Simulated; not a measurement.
# NbGa₃ (I4/mmm)

These are results of an electronic-structure code, DFT PBE, scalar-relativistic, plane waves, PAW, not measurements.

Plane waves to 420 eV, a k mesh through Γ of 16×16×16 on the computed 4-atom cell and Gaussian smearing (0.10 eV); no spin polarisation.

The structure is relaxed at this level of theory with its symmetry kept.

```cif
data_structure
_symmetry_space_group_name_H-M 'I4/mmm'
_symmetry_Int_Tables_number 139
_cell_length_a 3.8248
_cell_length_b 3.8248
_cell_length_c 8.8010
_cell_angle_alpha 90.000
_cell_angle_beta 90.000
_cell_angle_gamma 90.000
_cell_volume 128.75
loop_
_atom_site_label
_atom_site_type_symbol
_atom_site_symmetry_multiplicity
_atom_site_Wyckoff_symbol
_atom_site_fract_x
_atom_site_fract_y
_atom_site_fract_z
_atom_site_occupancy
Nb1 Nb 2 a 0.00000 0.00000 0.00000 1
Ga1 Ga 2 b 0.50000 0.50000 0.00000 1
Ga2 Ga 4 d 0.00000 0.50000 0.25000 1
```

(1) Formation energy from the elements' standard states (uncorrected)?

(2) Density of states at the Fermi level?

(3) Löwdin character within 0.5 eV of the Fermi level?

(4) Bulk modulus?

(5) Its pressure derivative?

(6) Bader charges (e)?

Results:

(1) -0.303 eV/atom.

(2) 0.78 states/eV per cell.

(3) Nb 4d 69 %, Ga 4p 21 %, Ga 4s 7 %.

(4) 122 GPa.

(5) 4.7.

(6) Nb (1 in the cell) 0.60, Ga (1 in the cell) -0.23, Ga (2 in the cell) -0.19.

Cost: 9 runs of about 28 core-minutes in all, on Arm Neoverse V1 (shared hosts).